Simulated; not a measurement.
A crystal relaxed with r2SCAN+rVV10 in a PAW code has space group R-3m:H (No. 166) and a = 3.994 Å, c = 23.083 Å.

| atom | site | x | y | z |
| --- | --- | --- | --- | --- |
| Sr | 6c | 0.3333 | 0.6667 | 0.8901 |
| I | 3a | 0.0000 | 0.0000 | 0.0000 |
| Xx | 3b | 0.6667 | 0.3333 | 0.8333 |

With r2SCAN the gap is 2.23 eV and direct, at F. With PBE the gap is 1.91 eV and direct, at F. A second conduction valley, at Γ, lies only 6 meV higher, so their order isn't settled. LDA gives an indirect gap of 1.80 eV, from F to Γ; the least direct gap is 1.84 eV at F. A second conduction valley, at F, lies only 39 meV higher, so their order isn't settled. Meshes: r2SCAN 8×8×8, PBE 8×8×8, LDA 8×8×8.

Question: Which element is Xx?
A. N
B. P
C. Bi
D. As

Answer: A. Xx is N: a 4-atom cell of Sr₂NI started from a crystallographic database. Sr is surrounded by 3 N at 2.65 Å and 3 I at 3.43 Å; I is surrounded by 6 Sr at 3.43 Å; N is surrounded by 6 Sr at 2.65 Å.

Calculated for a static, non-magnetic cell.

No spin-orbit coupling is included; it can move band edges with weight on the heavy atoms by tenths of an eV.

Cost: 5 timed runs behind this (inputs of 4 atoms) took 12 s to 2.7 min of wall time each (median 30 s), on 2 threads of Arm Neoverse N1. Of these: LDA single point, 12 s; PBE band structure, 15 s; r2SCAN single point, 30 s; r2SCAN+rVV10 relaxation, 2.7 min. Each time covers all that its run computed. The hosts were shared with other jobs. The program was a development build.
